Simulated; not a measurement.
A relaxation computed with an electronic-structure code, from input to last step.

```yaml
crystal:
  lattice:
    - [3.9786981724, 0.0, 0.0]
    - [-1.9893490862, 3.4456536913, 0.0]
    - [0.0, 0.0, 5.4072226331]
  atoms:
    - { symbol: Te, position: [0.3333333333, 0.6666666667, 0.2566359069] }
    - { symbol: Te, position: [0.6666666667, 0.3333333333, 0.7433640931] }
    - { symbol: Rh, position: [0.0, 0.0, 0.0] }
basis:
  ecutwfc: 420
kpoints:
  mp_grid: { grid: [12, 12, 8] }
hamiltonian:
  xc: pbe
  dispersion: d3bj
scf:
  occupations: { method: gaussian, width: 0.1 }
output:
  forces: true
  stress: true
  eigenvalues: true
relax:
  adjacent_minimum: "off"
  f_tol: 0.01
  max_steps: 30
  cell: { stress_tol: 0.1, fix: [volume] }
```

```bash
dft run input.yaml --threads 1 --pin off --max-ram 2560MiB --backend cpu --events-out ev --progress --plain --runs-dir out
```

Computed with DFT PBE+D3(BJ), scalar-relativistic, plane waves, PAW.

The volume is held at 1.06 times that of the relaxed cell.

Of 5 frames 4 are shown, positions in Å and forces in eV/Å; the SCF threshold varies from step to step. Steps run on the plane waves of an earlier cell, with a Pulay correction in the pressure. The basis is chosen afresh for the last frame, the zero of the energies, and at times for earlier ones too; energy and pressure step there, also at an unchanged geometry. The mark taken_back stands on steps that the optimiser undid.

```xyz
3
Lattice="3.9787 0.0000 0.0000 -1.9893 3.4457 0.0000 0.0000 0.0000 5.4072" Properties=species:S:1:pos:R:3:forces:R:3 pbc="T T T" step=1 free_energy_over_end_meV_per_atom=2.80 pressure_GPa=-4.30
Te    0.0000    2.2971    1.3877    0.0000    0.0000   -0.2458
Te    1.9893    1.1486    4.0195    0.0000    0.0000    0.2458
Rh    0.0000    0.0000    0.0000    0.0000    0.0000    0.0000
3
Lattice="3.9586 0.0000 0.0000 -1.9793 3.4282 0.0000 0.0000 0.0000 5.4624" Properties=species:S:1:pos:R:3:forces:R:3 pbc="T T T" step=2 free_energy_over_end_meV_per_atom=15.05 pressure_GPa=0.05 taken_back
Te    0.0000    2.2855    1.3046    0.0000    0.0000    0.6628
Te    1.9793    1.1427    4.1577    0.0000    0.0000   -0.6628
Rh    0.0000    0.0000    0.0000    0.0000    0.0000    0.0000
3
Lattice="3.9645 0.0000 0.0000 -1.9823 3.4334 0.0000 0.0000 0.0000 5.4459" Properties=species:S:1:pos:R:3:forces:R:3 pbc="T T T" step=3 free_energy_over_end_meV_per_atom=0.05 pressure_GPa=-3.16
Te    0.0000    2.2889    1.3718    0.0000    0.0000   -0.0192
Te    1.9823    1.1445    4.0742    0.0000    0.0000    0.0192
Rh    0.0000    0.0000    0.0000    0.0000    0.0000    0.0000
3
Lattice="3.9605 0.0000 0.0000 -1.9802 3.4299 0.0000 0.0000 0.0000 5.4571" Properties=species:S:1:pos:R:3:forces:R:3 pbc="T T T" step=5 free_energy_over_end_meV_per_atom=0.00 pressure_GPa=-3.02
Te    0.0000    2.2866    1.3722    0.0000    0.0000    0.0030
Te    1.9802    1.1433    4.0849    0.0000    0.0000   -0.0030
Rh    0.0000    0.0000    0.0000    0.0000    0.0000    0.0000
```

The run took 68 s on 1 thread of Arm Neoverse V2, with other jobs on the host, peak memory 0.51 GiB.